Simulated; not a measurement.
**Trial inputs on K$_{2}$Te**

The reference input for the program (plane-wave DFT with PAW):

```yaml
crystal:
  lattice:
    - [0.0, 4.0911879659, 4.0911879659]
    - [4.0911879659, 0.0, 4.0911879659]
    - [4.0911879659, 4.0911879659, 0.0]
  atoms:
    - { symbol: K, position: [0.75, 0.75, 0.75] }
    - { symbol: K, position: [0.25, 0.25, 0.25] }
    - { symbol: Te, position: [0.0, 0.0, 0.0] }
basis:
  ecutwfc: 420
kpoints:
  mp_grid: { grid: [4, 4, 4] }
hamiltonian:
  xc: pbe
scf:
  occupations: { method: gaussian, width: 0.1 }
output:
  forces: true
  stress: true
  eigenvalues: true
```

Command:

```bash
dft run input.yaml --threads 1 --pin off --max-ram 1331MiB --backend cpu --events-out ev --progress --plain --runs-dir out
```

The run converges in 6 SCF iterations on 8 irreducible k-points: pressure 0.25 GPa, gap on the sampled k-points 2.18 eV.

These settings were drawn at random to show what each does; none of the numbers is a converged property of the crystal. Each trial's input is given as a difference from the reference's; energies are extrapolated to zero smearing where there is one, and pressure is positive in compression.

Trial 1 (origin moved):

```diff
 crystal:
   atoms:
-    - { symbol: K, position: [0.75, 0.75, 0.75] }
-    - { symbol: K, position: [0.25, 0.25, 0.25] }
-    - { symbol: Te, position: [0.0, 0.0, 0.0] }
+    - { symbol: K, position: [1.694, 1.67, 0.877] }
+    - { symbol: K, position: [1.194, 1.17, 0.377] }
+    - { symbol: Te, position: [0.944, 0.92, 0.127], spin: 2.0 }
 kpoints:
-  mp_grid: { grid: [4, 4, 4] }
+  mp_grid: { grid: [2, 2, 2] }
 hamiltonian:
-  xc: pbe
+  xc: pbesol
 scf:
+  lower_state_search: "off"
+  algorithm: direct_min
+  max_iter: 91
 output:
+  populations: true
+magnetization:
+  spin_polarized: true
+  magnetic_field: 100
```

The run converges in 12 SCF iterations on 3 irreducible k-points: pressure -0.30 GPa, gap on the sampled k-points 2.06 eV, cell moment 0.00 μB (in the typed magnetic field). It warns that the starting moments were lost; that the state wasn't tested for a lower one.

Trial 2:

```diff
 basis:
+  ecutrho_ratio: 2
 kpoints:
-  mp_grid: { grid: [4, 4, 4] }
+  mp_grid: { kspacing: 0.61 }
+  band_path: { path: [[0, 0, 0], [0.5, 0, 0], [0.5, 0.5, 0.5]], npoints: 4 }
 scf:
+  max_iter: 71
```

The run converges in 6 SCF iterations on 4 irreducible k-points: energy 2.09 meV per atom above the reference, pressure 0.25 GPa, gap on the sampled k-points 2.19 eV. It warns that the density cutoff lies under the recommended one.

Trial 3:

```diff
 basis:
+  ecutrho_ratio: 6
 scf:
-  occupations: { method: gaussian, width: 0.1 }
+  occupations: { method: tetrahedron_uncorrected }
```

The run converges in 6 SCF iterations on 8 irreducible k-points: the reference's energy to 0.01 meV per atom, pressure 0.25 GPa, gap on the sampled k-points 2.18 eV. It warns that the printed bands weren't solved further after the SCF.

Trial 4:

```diff
 basis:
+  ecutrho_ratio: 3
```

The run converges in 6 SCF iterations on 8 irreducible k-points: the reference's energy to 0.01 meV per atom, pressure 0.25 GPa, gap on the sampled k-points 2.18 eV. It warns that the density cutoff lies under the recommended one.

Trial 5:

```diff
 kpoints:
-  mp_grid: { grid: [4, 4, 4] }
+  mp_grid: { kspacing: 0.94 }
 hamiltonian:
-  xc: pbe
+  xc: pbesol
+  dispersion: d3bjatm
 output:
-  forces: true
-  stress: true
+  forces: false
+  stress: false
```

The run converges in 6 SCF iterations on 3 irreducible k-points: gap on the sampled k-points 2.07 eV.

Trial 6:

```diff
 basis:
+  xc_grid: 3
 kpoints:
-  mp_grid: { grid: [4, 4, 4] }
+  mp_grid: { kspacing: 0.51 }
```

The run converges in 6 SCF iterations on 4 irreducible k-points: energy 2.06 meV per atom above the reference, pressure 0.25 GPa, gap on the sampled k-points 2.18 eV.

Trial 7:

```diff
 basis:
-  ecutwfc: 420
+  ecutwfc: "27 Ry"
+  ecutrho_ratio: 6
```

The run converges in 6 SCF iterations on 8 irreducible k-points: energy 0.39 meV per atom above the reference, pressure 0.25 GPa, gap on the sampled k-points 2.18 eV. It warns that the cutoff lies under the recommended one, 420 eV for these potentials.

Trial 8:

```diff
 kpoints:
-  mp_grid: { grid: [4, 4, 4] }
+  mp_grid: { grid: [1, 1, 1] }
 scf:
-  occupations: { method: gaussian, width: 0.1 }
+  occupations: { method: fixed }
```

The run converges in 7 SCF iterations on 1 irreducible k-point: energy 343 meV per atom above the reference, pressure -1.34 GPa, gap on the sampled k-points 2.10 eV.

Wall-clock times with 3 atoms in the input: PBEsol+D3(BJ)+ATM single point, 5.1 s; PBE single point (7 runs), 3.9 to 14 s each; PBEsol single point, 28 s. They ran on one thread (processor not recorded). This isn't a like-for-like benchmark. The program was a development build.
